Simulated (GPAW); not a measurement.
Crystal: PtS2.

```xyz
3
Lattice="3.5432 0.0000 0.0000 -1.7716 3.0685 0.0000 0.0000 0.0000 5.0388" Properties=species:S:1:pos:R:3 pbc="T T T"
Pt    0.0000    0.0000    0.0000
S     1.7716    1.0228    3.8950
S     0.0000    2.0457    1.1438
```

| Item | Value |
| --- | --- |
| Program | GPAW 26.7.0 |
| Task | relaxation of cell and atoms |
| Functional | PBEsol |
| Potentials or basis | PAW data sets generated in the run's folder for this functional |
| Cutoff | 600 eV |
| Basis | pw |
| k mesh | 6 × 6 × 4 |
| Occupations | fermi-dirac, width 0.05 eV |
| Spin | no spin polarisation |

At the start: pressure 6.4 GPa; volume 18.26 Å³/atom.

Task: How do energy, volume and symmetry change on relaxing?

Result: Over 15 steps the energy falls by 24.3 meV/atom and the volume is 17.66 Å³/atom (-3.3 %); space group P-3m1 (No. 164, to 0.05 Å).

Step by step:
```tsv
step	energy change (eV)	largest force (eV/Å)	pressure (GPa)	volume (Å³)
1	0.0000	0.9726	6.42	54.78
2	-0.0403	0.6238	3.52	55.36
3	-0.0652	0.1212	-0.44	56.18
4	-0.0659	0.0780	-0.68	56.18
5	-0.0674	0.0011	-0.89	56.04
6	-0.0684	0.0306	-0.68	55.78
7	-0.0687	0.0136	-0.26	55.54
8	-0.0688	0.0070	-0.06	55.46
9	-0.0689	0.0232	0.07	55.40
10	-0.0691	0.0512	0.28	55.25
11	-0.0696	0.0901	0.58	54.92
12	-0.0705	0.1353	0.95	54.20
13	-0.0715	0.1438	1.08	53.30
14	-0.0724	0.0916	0.68	52.91
15	-0.0730	0.0125	0.05	52.97
```

Final structure:
```
Pt S
1.0
     3.56939    0.00000    0.00000
    -1.78469    3.09118    0.00000
     0.00000    0.00000    4.80088
Pt S
1 2
Direct
  0.00000 0.00000 0.00000
  0.66667 0.33333 0.75037
  0.33333 0.66667 0.24963
```

Caveat: the real-space grid changes only in steps as the cell moves.

Time and hardware: the PBEsol cell relaxation behind this (3 atoms in its input) took 5.3 min of wall time on one thread of Arm Neoverse V2. The host was shared with other jobs.
